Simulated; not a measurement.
## TlI

The computed numbers are results of r²SCAN, scalar-relativistic (no spin polarisation) in a plane-wave PAW code at 500 eV, 6×6×4 k-mesh, Gaussian smearing of 0.05 eV; PAW files: the program's generated set soft_2.

```
Tl I
1.0
     2.33859   -6.53014    0.00000
     2.33859    6.53014    0.00000
     0.00000    0.00000    5.25724
Tl I
2 2
Direct
  0.60839 0.39161 0.25000
  0.39161 0.60839 0.75000
  0.86439 0.13561 0.25000
  0.13561 0.86439 0.75000
```

The chain of runs began from a cell as deposited in COD, expanded in volume.

The cell is relaxed to zero pressure at this level.

```
Space group                                           : Cmcm (No. 63)
Volume                                                : 40.14 Å³/atom
Band gap                                              : 2.53 eV (band path included; the mesh alone gives 2.78 eV)
Smallest direct gap                                   : 2.54 eV
Bader charges                                         : Tl 0.60; I -0.60 e
Formation energy from the elements (0 K, uncorrected) : -0.76 eV/atom
Bulk modulus (Birch–Murnaghan)                        : 14.7 GPa
Pressure derivative B0′                               : 7.2
Shear modulus (Hill)                                  : 7.0 GPa
Young's modulus                                       : 18.2 GPa
Poisson's ratio                                       : 0.30
Elastically stable                                    : yes
```

Bader charges against formal ones: Tl +0.60 (+1), I −0.60 (−1). The cations give up 60 % of the formal charge; Bader charges stay under formal ones because the anions' density reaches into the cations' basins, the more so the higher the formal charge and the softer the anion.

Within 0.6 eV of the edges the projected states are 78 % I 5p at the top of the valence band and 86 % Tl 6p at the bottom of the conduction band. Crossing the gap moves an electron from the anion's filled p shell to the metal's empty orbitals, as in ionic insulators.

**What was measured.** A cell as deposited of orthorhombic TlI (space group Cmcm), temperature not stated, from the Crystallography Open Database (1963), has axes, shortest first, 4.582, 5.251, 12.920 Å and 38.86 Å³/atom.

**Against experiment.** r²SCAN gives 4.677, 5.257, 13.060 Å and 40.14 Å³/atom, +3.3 % in volume (+1.1 % in length) from the database's cell. The axes miss by +2.1 %, +0.1 %, +1.1 %. The static lattice lacks zero-point motion and thermal expansion, roughly 2.1 to 5.3 % in volume at 300 K (room temperature assumed) by Grüneisen's rule, γ·3k_BT/(B0·V0) with γ of 1 to 2.5, so this level's own overestimate is larger than the figure, nearer 5 to 9 %. Spin–orbit coupling, left out, also moves the volume of such heavy elements' compounds.

Semilocal functionals underestimate band gaps, commonly by a third or more. These numbers lack spin–orbit coupling.

Wall time of the runs with 4 atoms in the input, where recorded: r2SCAN fixed-volume relaxation (5 runs), 40 to 56 s each; r2SCAN single point, 52 s; r2SCAN elastic-constant run, 6.6 min. They ran on 4 threads of Intel Xeon Platinum 8259CL (Skylake/Cascade Lake). Launch command: `dft run input.yaml --threads 4 --pin off --max-ram 7168MiB --backend cpu --events-out ev --progress --plain --runs-dir out`. The times give a sense of scale, and aren't a controlled comparison. The hosts were shared with other jobs. The program was a development build.
